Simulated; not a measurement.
Crystal: ScB2.

```
CELL_PARAMETERS angstrom
3.15000 0.00000 0.00000
-1.57500 2.72798 0.00000
0.00000 0.00000 3.52000
ATOMIC_POSITIONS crystal
Sc 0.00000 0.00000 0.00000
B 0.66667 0.33333 0.50000
B 0.33333 0.66667 0.50000
```

Base run:

| Quantity | Value |
| --- | --- |
| Program | unnamed code |
| Functional | PBEsol |
| Potentials or basis | built-in PAW |
| Cutoff | 420 eV (not typed: the program's choice for these potentials) |
| k mesh | 10 × 10 × 8 |
| Occupations | fermi-dirac, width 0.05 eV |
| Spin | no spin polarisation |
| Hubbard terms | Sc d U = 2 eV |

Its results: band gap on the k mesh none (metal or under the smearing width); pressure -2.3 GPa.

Task: The run is repeated on the same cell with these changes: hubbard terms from Sc d U = 2 eV to Sc d U = 3 eV. What comes out?

Result: Band gap on the k mesh none (metal or under the smearing width); pressure -1.0 GPa.

Caveats: U without spin polarisation on a metal has little footing; the PAW data sets come from PBE, with cores solved anew for the run's functional, which leaves a small shift of forces and pressure; the U is typed as a test and isn't derived for this compound.

Cost: of two timed runs behind this (PBEsol+U band structure; inputs of 3 atoms), the shorter took 1.2 s of wall time and the longer 1.3 s, on 2 threads of AMD EPYC 9R45 (Zen 5). The hosts were shared with other jobs. The program was a development build.
